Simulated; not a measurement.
Runs of the program on Sn. Symmetry: Im-3m, No. 229, cubic system. Conventional cell: a = 3.789 Å, b = 3.789 Å, c = 3.789 Å, α = 90.00°, β = 90.00°, γ = 90.00°. Sn (site symmetry m-3m) is surrounded by 8 Sn at 3.28 Å. This isn't the form of Sn at room conditions, which is tetragonal (white tin).

| task | level | cell | cutoff (eV) | points for each segment of the path | gap on the mesh (eV) | pressure (GPa) | relaxed volume (Å³/atom) |
| --- | --- | --- | --- | --- | --- | --- | --- |
| relaxation of cell and atoms | B3LYP | relaxed | 420 | - | none | 0.0 | 31.86 |
| relaxation of cell and atoms | HSE06 | relaxed | 420 | - | none | 0.0 | (b) |
| single point | r2SCAN0 | as given | 500 | - | none | 2.0 | - |
| band structure | HSEsol | as given | 420 | 4 | none | 0.5 | - |
| single point | r2SCANh | as given | 500 | - | none | (a) | - |

Alike in all rows: potentials or basis built-in PAW; no spin polarisation; k mesh 5 × 5 × 5; smearing fermi-dirac 0.05 eV; the mesh is coarse, so values aren't converged.

**Question.** Fill in the values left out.

**Answer.** (a) 2.5; (b) 29.62.

Caveats: all runs use coarse meshes; the PAW data sets come from PBE, with cores solved anew for the run's functional, which leaves a small shift of forces and pressure; the thresholds are loose for stress (some runs); the plane-wave basis is chosen anew once the cell has moved, so the energies of steps on either side of that aren't comparable (some runs); the volume moved by over 15 % (some runs); spin-orbit coupling is left out, which moves the levels of the heavy elements (some runs).

A k mesh can miss the band edges, and the runs leave out spin-orbit coupling on Sn.

A gap of «none» marks a metal or a gap under the smearing width.

Wall times: r2SCANh single point, 7.7 s on 2 threads; r2SCAN0 single point, 7.9 s on 2 threads; HSEsol band structure, 21 s on one NVIDIA H100 GPU, with 2 threads; B3LYP cell relaxation, 23 s on one NVIDIA H100 GPU, with 2 threads; HSE06 cell relaxation, 32 s on one NVIDIA H100 GPU, with 2 threads. They ran on 2 threads of AMD EPYC 7R13 (Zen 3) or Arm Neoverse V1, plus one NVIDIA H100 GPU for 3 of the runs. This isn't a like-for-like benchmark. The hosts were shared, so the times are rough. The program was a development build.
